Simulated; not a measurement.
**PbO2: the effect of functional**

Crystal: PbO2.

```
Pb O
1.0
     0.00000    2.64683    2.64683
     2.64683    0.00000    2.64683
     2.64683    2.64683    0.00000
Pb O
1 2
Direct
  0.00000 0.00000 0.00000
  0.75000 0.75000 0.75000
  0.25000 0.25000 0.25000
```

The cell comes from a database or a generator and needn't be the stable form of this composition.

The cell isn't the ideal one: volume scaled by 0.94.

Alike in all runs:

| Property | Result |
| --- | --- |
| Program | unnamed code |
| Task | single point |
| Potentials or basis | all-electron LAPW, scalar-relativistic |
| Basis error allowed | 0.002 eV/atom |
| k mesh | 9 × 9 × 9 |
| Occupations | fermi-dirac, width 0.05 eV |
| Spin | no spin polarisation |

Q: One run gave: pressure -1.4 GPa. Which functional did it use?
A. LDA
B. PBEsol
C. r2SCAN

A: A.

| functional | cutoff | pressure (GPa) |
| --- | --- | --- |
| LDA | 304 eV (chosen from the basis error) | -1.4 |
| PBEsol | 304 eV (chosen from the basis error) | 3.4 |
| r2SCAN | 305 eV (chosen from the basis error) | 2.3 |

Runs at the PBE level aren't shown here.

Wall time of the runs with 3 atoms in the input: LDA single point, 7.1 s; PBEsol single point, 7.5 s; r2SCAN single point, 8.8 s. They ran on 2 threads of Intel Xeon Platinum 8259CL (Skylake/Cascade Lake). Each time covers all that its run computed. The hosts were shared, so the times are rough. The program was a development build.
